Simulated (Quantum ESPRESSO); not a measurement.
# BaO (Fm-3m) in Quantum ESPRESSO: notebook

One crystal, BaO, is run at these levels: LDA; tasks: single point, equation of state, band structure.

Everything below comes from runs of Quantum ESPRESSO 7.5. Logs are shortened: lines on timing, memory, paths and dates and some standing lists are left out, and cuts for length are marked.

### 1 Starting point

The structure is cubic, space group Fm-3m (No. 225). The conventional cell has a = 5.500 Å, b = 5.500 Å, c = 5.500 Å, α = 90.00°, β = 90.00°, γ = 90.00°. Ba (site symmetry m-3m) is surrounded by 6 O at 2.75 Å. O (site symmetry m-3m) is surrounded by 6 Ba at 2.75 Å.

### 2 Single point, LDA, 19.55 Å³/atom

Input file pw.in:

```
&CONTROL
  calculation = 'scf'
  prefix = 'pwscf'
  outdir = './tmp'
  pseudo_dir = './pseudo'
  tstress = .true.
  disk_io = 'nowf'
/
&SYSTEM
  ibrav = 0
  nat = 2
  ntyp = 2
  ecutwfc = 45
  ecutrho = 360
  nbnd = 14
  occupations = 'smearing'
  smearing = 'fd'
  degauss = 0.00367493
/
&ELECTRONS
  conv_thr = 4d-10
  electron_maxstep = 120
  mixing_beta = 0.5
/
ATOMIC_SPECIES
Ba   137.3270 ba_lda_v1.uspp.F.UPF
O     15.9990 o_lda_v1.2.uspp.F.UPF
CELL_PARAMETERS angstrom
   0.0000000000    2.6938617990    2.6938617990
   2.6938617990    0.0000000000    2.6938617990
   2.6938617990    2.6938617990    0.0000000000
ATOMIC_POSITIONS crystal
Ba     0.0000000000    0.0000000000    0.0000000000
O      0.5000000000    0.5000000000    0.5000000000
K_POINTS automatic
8 8 8 0 0 0
```

Potentials or basis: GBRV 1.5 LDA.

Run with:

```sh
$ OMP_NUM_THREADS=1 mpirun -n 2 pw.x -nk 2 -in pw.in > pw.out
```

pw.out:

```text
This program is part of the open-source Quantum ESPRESSO suite
     for quantum simulation of materials; please cite
[... 13 lines left out ...]
     --------------------
     sticks:   dense  smooth     PW     G-vecs:    dense   smooth      PW
     Sum        1285     649    199                30467    10849    1893

     Using Slab Decomposition

     bravais-lattice index     =            0
     lattice parameter (alat)  =       7.1993  a.u.
     unit-cell volume          =     263.8472 (a.u.)^3
     number of atoms/cell      =            2
     number of atomic types    =            2
     number of electrons       =        16.00
     number of Kohn-Sham states=           14
     kinetic-energy cutoff     =      45.0000  Ry
     charge density cutoff     =     360.0000  Ry
     scf convergence threshold =      4.0E-10
     mixing beta               =       0.5000
     number of iterations used =            8  plain     mixing
     Exchange-correlation= SLA  PZ   NOGX NOGC
                           (   1   1   0   0   0   0   0)

     celldm(1)=   7.199282  celldm(2)=   0.000000  celldm(3)=   0.000000
     celldm(4)=   0.000000  celldm(5)=   0.000000  celldm(6)=   0.000000

     crystal axes: (cart. coord. in units of alat)
               a(1) = (   0.000000   0.707107   0.707107 )
               a(2) = (   0.707107   0.000000   0.707107 )
               a(3) = (   0.707107   0.707107   0.000000 )

     reciprocal axes: (cart. coord. in units 2 pi/alat)
               b(1) = ( -0.707107  0.707107  0.707107 )
               b(2) = (  0.707107 -0.707107  0.707107 )
               b(3) = (  0.707107  0.707107 -0.707107 )

     PseudoPot. # 1 for Ba read from file:
     ba_lda_v1.uspp.F.UPF
     Pseudo is Ultrasoft + core correction, Zval = 10.0
     Generated by new atomic code, or converted to UPF format
     Using radial grid of  907 points,  7 beta functions with:
                l(1) =   0
                l(2) =   0
                l(3) =   1
                l(4) =   1
                l(5) =   2
                l(6) =   2
                l(7) =   3
     Q(r) pseudized with  6 coefficients,  rinner =    1.700   1.700   1.700
                                                       1.700   1.700   1.700
                                                       1.700

     PseudoPot. # 2 for O  read from file:
     o_lda_v1.2.uspp.F.UPF
     Pseudo is Ultrasoft + core correction, Zval =  6.0
     Generated by new atomic code, or converted to UPF format
     Using radial grid of  737 points,  5 beta functions with:
                l(1) =   0
                l(2) =   0
                l(3) =   1
                l(4) =   1
                l(5) =   2
     Q(r) pseudized with  8 coefficients,  rinner =    0.900   0.900   0.900
                                                       0.900   0.900

     atomic species   valence    mass     pseudopotential
     Ba               10.00   137.32700     Ba( 1.00)
     O                 6.00    15.99900     O ( 1.00)

     48 Sym. Ops., with inversion, found

   Cartesian axes

     site n.     atom                  positions (alat units)
         1        Ba     tau(   1) = (   0.0000000   0.0000000   0.0000000  )
         2        O      tau(   2) = (   0.7071068   0.7071068   0.7071068  )

     number of k points=    29  Fermi-Dirac smearing, width (Ry)=  0.0037
                       cart. coord. in units 2pi/alat
        k(    1) = (   0.0000000   0.0000000   0.0000000), wk =   0.0039062
        k(    2) = (   0.0883883   0.0883883  -0.0883883), wk =   0.0312500
        k(    3) = (   0.1767767   0.1767767  -0.1767767), wk =   0.0312500
        k(    4) = (   0.2651650   0.2651650  -0.2651650), wk =   0.0312500
        k(    5) = (  -0.3535534  -0.3535534   0.3535534), wk =   0.0156250
        k(    6) = (   0.1767767   0.0000000   0.0000000), wk =   0.0234375
[... 21 lines left out ...]
        k(   28) = (  -0.7071068   0.1767767  -0.0000000), wk =   0.0468750
        k(   29) = (  -0.7071068   0.3535534   0.0000000), wk =   0.0234375

     Dense  grid:    30467 G-vectors     FFT dimensions: (  45,  45,  45)

     Smooth grid:    10849 G-vectors     FFT dimensions: (  32,  32,  32)

     Initial potential from superposition of free atoms

     starting charge      15.9873, renormalised to      16.0000

     negative rho (up, down):  9.675E-02 0.000E+00
     Starting wfcs are   17 randomized atomic wfcs

     Self-consistent Calculation

     iteration #  1     ecut=    45.00 Ry     beta= 0.50
     Davidson diagonalization with overlap
     ethr =  1.00E-02,  avg # of iterations =  4.1

     negative rho (up, down):  9.337E-02 0.000E+00

     total energy              =    -102.59453728 Ry
     estimated scf accuracy    <       0.69445243 Ry

     iteration #  2     ecut=    45.00 Ry     beta= 0.50
     Davidson diagonalization with overlap
     ethr =  4.34E-03,  avg # of iterations =  2.0
[... 78 lines left out ...]
     iteration # 11     ecut=    45.00 Ry     beta= 0.50
     Davidson diagonalization with overlap
     ethr =  1.12E-10,  avg # of iterations =  1.9

     negative rho (up, down):  8.838E-02 0.000E+00

     End of self-consistent calculation

          k = 0.0000 0.0000 0.0000 (  1363 PWs)   bands (ev):

   -16.2911  -5.4292  -0.5563  -0.5563  -0.5563   8.8251   8.8251   8.8251
    13.2154  14.1077  14.1077  14.1077  16.6482  16.6482

          k = 0.0884 0.0884-0.0884 (  1357 PWs)   bands (ev):

   -16.2395  -5.5801  -0.5914  -0.5778  -0.5778   8.4761   8.6067   8.6067
    13.7635  13.9941  14.4010  14.4010  17.0670  17.0670
[... 83 lines left out ...]
   -15.8339  -5.8455  -2.2655  -1.2538  -1.2469   8.8579   8.9328   9.2472
    11.5717  16.2200  17.2091  18.3834  19.1797  19.2142

          k = 0.0000-0.5303 0.5303 (  1350 PWs)   bands (ev):

   -15.8210  -6.0014  -2.2067  -1.1394  -1.1153   8.3047   8.4848   9.3219
    12.6329  15.9330  16.9652  17.8336  18.9433  19.0736

          k =-0.7071 0.0000 0.0000 (  1362 PWs)   bands (ev):

   -15.8192  -5.7209  -2.4995  -1.3303  -1.3303   9.1612   9.1612   9.5127
    11.0786  15.8486  18.0329  18.8813  19.9221  19.9222

          k = 0.3536 0.1768 0.0000 (  1343 PWs)   bands (ev):

   -16.0172  -6.0051  -1.1257  -0.8433  -0.7285   7.6952   8.1384   8.8778
    12.8127  15.3877  16.0510  16.7070  18.1300  18.6681

          k =-0.2652-0.4419 0.6187 (  1346 PWs)   bands (ev):
[... 16 lines left out ...]
   -15.8274  -6.0348  -1.9981  -1.5799  -0.7333   7.8983   8.9059   9.0726
    13.0071  15.1868  16.9910  18.3240  18.9766  19.1068

          k = 0.0000-0.3536 0.5303 (  1342 PWs)   bands (ev):

   -15.8427  -6.1176  -1.8331  -1.4758  -0.6407   7.6647   8.4773   9.1313
    14.0176  14.3790  17.1806  17.6845  18.7994  19.1771

          k =-0.7071 0.1768-0.0000 (  1350 PWs)   bands (ev):

   -15.8147  -5.8623  -2.3509  -1.5289  -0.9733   8.4313   9.1272   9.4177
    11.8979  16.3747  16.3831  18.9791  19.0309  19.7519

          k =-0.7071 0.3536 0.0000 (  1348 PWs)   bands (ev):

   -15.8102  -5.9904  -1.9644  -1.9644  -0.6053   7.7623   9.2249   9.2249
    13.8797  13.8797  16.7786  19.0686  19.1945  19.9522

     the Fermi energy is    10.3094 ev

!    total energy              =    -102.87173174 Ry
     estimated scf accuracy    <          3.7E-10 Ry
     smearing contrib. (-TS)   =      -0.00000000 Ry
     internal energy E=F+TS    =    -102.87173174 Ry

     The total energy is F=E-TS. E is the sum of the following terms:
     one-electron contribution =      -7.44689215 Ry
     hartree contribution      =      13.79366392 Ry
     xc contribution           =     -35.13095519 Ry
     ewald contribution        =     -74.08754832 Ry

     convergence has been achieved in  11 iterations

     Computing stress (Cartesian axis) and pressure

     negative rho (up, down):  8.838E-02 0.000E+00
          total   stress  (Ry/bohr**3)                   (kbar)     P=       36.95
   0.00025119   0.00000000   0.00000000           36.95        0.00        0.00
   0.00000000   0.00025119   0.00000000            0.00       36.95        0.00
   0.00000000   0.00000000   0.00025119            0.00        0.00       36.95

=------------------------------------------------------------------------------=
   JOB DONE.
=------------------------------------------------------------------------------=
```

Wall time 8.1 s (2 MPI ranks of Arm Neoverse V2, shared host); peak memory 0.32 GiB.

Results:

```
Free energy            : -1399.6412 eV
Pressure               : 3.7 GPa
Band gap on the k mesh : 1.57 eV, direct
```

Caveat: spin-orbit coupling is left out, which moves the levels of the heavy elements.

### 3 Single point, LDA, 19.97 Å³/atom

Edit pw.in of step 2 so:

```diff
@@ -28,5 +28,5 @@
 CELL_PARAMETERS angstrom
-   0.0000000000    2.6938617990    2.6938617990
-   2.6938617990    0.0000000000    2.6938617990
-   2.6938617990    2.6938617990    0.0000000000
+   0.0000000000    2.7128332818    2.7128332818
+   2.7128332818    0.0000000000    2.7128332818
+   2.7128332818    2.7128332818    0.0000000000
 ATOMIC_POSITIONS crystal
```

Potentials or basis: GBRV 1.5 LDA.

Run with:

```sh
$ OMP_NUM_THREADS=1 mpirun -n 2 pw.x -nk 2 -in pw.in > pw.out
```

It took 7.6 s on 2 MPI ranks of Arm Neoverse V2, shared host; peak memory 0.34 GiB.

Results (log left out):

* Free energy: -1399.6554 eV
* Pressure: 1.6 GPa
* Band gap on the k mesh: 1.66 eV, direct

Caveat: spin-orbit coupling is left out, which moves the levels of the heavy elements.

### 4 Single point, LDA, 20.38 Å³/atom

Edit pw.in of step 3 so:

```diff
@@ -28,5 +28,5 @@
 CELL_PARAMETERS angstrom
-   0.0000000000    2.7128332818    2.7128332818
-   2.7128332818    0.0000000000    2.7128332818
-   2.7128332818    2.7128332818    0.0000000000
+   0.0000000000    2.7315430680    2.7315430680
+   2.7315430680    0.0000000000    2.7315430680
+   2.7315430680    2.7315430680    0.0000000000
 ATOMIC_POSITIONS crystal
```

Run with:

```sh
$ OMP_NUM_THREADS=1 mpirun -n 2 pw.x -nk 2 -in pw.in > pw.out
```

Run time: 8.1 s. Hardware: 2 MPI ranks of Arm Neoverse V2, shared host; peak memory 0.34 GiB.

It converged, with:

| Property | Result |
| --- | --- |
| Free energy | -1399.6594 eV |
| Pressure | -0.2 GPa |
| Band gap on the k mesh | 1.74 eV, direct |

Caveat: spin-orbit coupling is left out, which moves the levels of the heavy elements.

### 5 Single point, LDA, 20.80 Å³/atom

Edit pw.in of step 4 so:

```diff
@@ -28,5 +28,5 @@
 CELL_PARAMETERS angstrom
-   0.0000000000    2.7315430680    2.7315430680
-   2.7315430680    0.0000000000    2.7315430680
-   2.7315430680    2.7315430680    0.0000000000
+   0.0000000000    2.7500000000    2.7500000000
+   2.7500000000    0.0000000000    2.7500000000
+   2.7500000000    2.7500000000    0.0000000000
 ATOMIC_POSITIONS crystal
```

Run with:

```sh
$ OMP_NUM_THREADS=1 mpirun -n 2 pw.x -nk 2 -in pw.in > pw.out
```

Run time: 8.1 s. Hardware: 2 MPI ranks of Arm Neoverse V2, shared host; peak memory 0.34 GiB.

It converged, with:

```
Free energy            : -1399.6544 eV
Pressure               : -1.9 GPa
Band gap on the k mesh : 1.82 eV, direct
```

Caveat: spin-orbit coupling is left out, which moves the levels of the heavy elements.

### 6 Single point, LDA, 21.21 Å³/atom

Edit pw.in of step 5 so:

```diff
@@ -28,5 +28,5 @@
 CELL_PARAMETERS angstrom
-   0.0000000000    2.7500000000    2.7500000000
-   2.7500000000    0.0000000000    2.7500000000
-   2.7500000000    2.7500000000    0.0000000000
+   0.0000000000    2.7682124513    2.7682124513
+   2.7682124513    0.0000000000    2.7682124513
+   2.7682124513    2.7682124513    0.0000000000
 ATOMIC_POSITIONS crystal
```

Potentials or basis: GBRV 1.5 LDA.

Run with:

```sh
$ OMP_NUM_THREADS=1 mpirun -n 2 pw.x -nk 2 -in pw.in > pw.out
```

Run time: 8.4 s. Hardware: 2 MPI ranks of Arm Neoverse V2, shared host; peak memory 0.34 GiB.

It converged, with:

```
Free energy            : -1399.6414 eV
Pressure               : -3.3 GPa
Band gap on the k mesh : 1.89 eV, direct
```

Caveat: spin-orbit coupling is left out, which moves the levels of the heavy elements.

### 7 Single point, LDA, 21.63 Å³/atom

Edit pw.in of step 6 so:

```diff
@@ -28,5 +28,5 @@
 CELL_PARAMETERS angstrom
-   0.0000000000    2.7682124513    2.7682124513
-   2.7682124513    0.0000000000    2.7682124513
-   2.7682124513    2.7682124513    0.0000000000
+   0.0000000000    2.7861883605    2.7861883605
+   2.7861883605    0.0000000000    2.7861883605
+   2.7861883605    2.7861883605    0.0000000000
 ATOMIC_POSITIONS crystal
```

Run with:

```sh
$ OMP_NUM_THREADS=1 mpirun -n 2 pw.x -nk 2 -in pw.in > pw.out
```

It took 9.1 s on 2 MPI ranks of Arm Neoverse V2, shared host; peak memory 0.36 GiB.

Results (log left out):

```yaml
Free_energy: -1399.6211 eV
Pressure: -4.6 GPa
Band_gap_on_the_k_mesh: 1.96 eV, direct
```

Caveat: spin-orbit coupling is left out, which moves the levels of the heavy elements.

### 8 Single point, LDA, 22.04 Å³/atom

Edit pw.in of step 7 so:

```diff
@@ -28,5 +28,5 @@
 CELL_PARAMETERS angstrom
-   0.0000000000    2.7861883605    2.7861883605
-   2.7861883605    0.0000000000    2.7861883605
-   2.7861883605    2.7861883605    0.0000000000
+   0.0000000000    2.8039352617    2.8039352617
+   2.8039352617    0.0000000000    2.8039352617
+   2.8039352617    2.8039352617    0.0000000000
 ATOMIC_POSITIONS crystal
```

Run with:

```sh
$ OMP_NUM_THREADS=1 mpirun -n 2 pw.x -nk 2 -in pw.in > pw.out
```

It took 11 s on 2 MPI ranks of Arm Neoverse V2, shared host; peak memory 0.36 GiB.

Results (log left out):

| Item | Value |
| --- | --- |
| Free energy | -1399.5944 eV |
| Pressure | -5.8 GPa |
| Band gap on the k mesh | 2.02 eV, direct |

Caveat: spin-orbit coupling is left out, which moves the levels of the heavy elements.

### 9 Equation of state, LDA

Potentials or basis: GBRV 1.5 LDA.

No new run: the results of the series are fitted here.

Results:

* Equilibrium volume: 20.35 Å³/atom
* Bulk modulus: 86 GPa
* Pressure derivative of the bulk modulus: 4.5

Energy against volume, from the lowest point:
| volume (Å³/atom) | energy (meV/atom) |
| --- | --- |
| 19.549 | 9.09 |
| 19.965 | 2.02 |
| 20.381 | 0.00 |
| 20.797 | 2.50 |
| 21.213 | 9.02 |
| 21.629 | 19.16 |
| 22.045 | 32.49 |

Spin-orbit coupling is left out, which matters for the levels of Ba. Zero-point motion and thermal expansion aren't in these numbers.

[end of part 1 of 2]
